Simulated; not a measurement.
# PtSe2 (Sudovikovite) under changes of volume

One of the cells (20.265 Å³/atom); the others are scaled copies at fixed shape and fractional positions:

```
Pt Se
1.0
     3.72400    0.00000    0.00000
    -1.86200    3.22508    0.00000
     0.00000    0.00000    5.06200
Pt Se
1 2
Direct
  0.00000 0.00000 0.00000
  0.66667 0.33333 0.75000
  0.33333 0.66667 0.25000
```

| Item | Value |
| --- | --- |
| Program | unnamed code |
| Functional | r2SCAN |
| Potentials or basis | all-electron LAPW, inner shells corrected to Dirac's equation |
| Cutoff | 342 eV (chosen from the basis error) |
| Basis error allowed | 0.0005 eV/atom |
| k mesh | 8 × 8 × 5 |
| Occupations | fermi-dirac, width 0.05 eV |
| Spin | no spin polarisation |
| Hubbard terms | Pt d U = 6 eV |

```csv
volume (Å³/atom),energy over the lowest point (meV/atom),pressure (GPa),largest force (eV/Å)
19.049,67.64,13.6,1.118
19.455,38.12,9.8,0.806
19.860,?,?,?
20.265,5.22,3.4,0.260
20.671,0.00,0.7,0.021
21.076,1.19,-1.6,0.198
21.481,8.11,-3.8,0.399
```

Question: What does the run at 19.860 Å³/atom give?

Answer: Energy over the lowest point 17.64 meV/atom; pressure 6.4 GPa; largest force 0.521 eV/Å.

Worked out: A Birch-Murnaghan fit of order 3 (a polynomial in V^(-2/3)) to the other rows has its minimum at 20.79 Å³/atom with B0 = V·E''(V) = 126 GPa and B' = 4.7 at fixed shape and positions, which overstates the stiffness. It gives 17.66 meV/atom at 19.860 Å³/atom, against the run's 17.64, and -dE/dV = 6.4 GPa, against 6.4.

Energies are extrapolated to zero smearing.

Caveats: U is the effective U less J, on atomic orbitals that reach past the spheres; U without spin polarisation on a metal has little footing; forces of over 1 eV/Å show positions far from the minimum, so gaps and moduli don't describe the material at rest (some runs).

The runs don't all hold the same shells in valence.

Timing: 7 timed runs behind this (r2SCAN+U single point; inputs of 3 atoms) took 29 to 34 s of wall time each (median 31 s), on 2 threads of Intel Xeon Platinum 8259CL (Skylake/Cascade Lake). Launch command: `dft run input.yaml --threads 2 --pin off --max-ram 6144MiB --backend cpu --events-out ev --progress --plain --runs-dir out`. The hosts were shared, and the program was a development build.
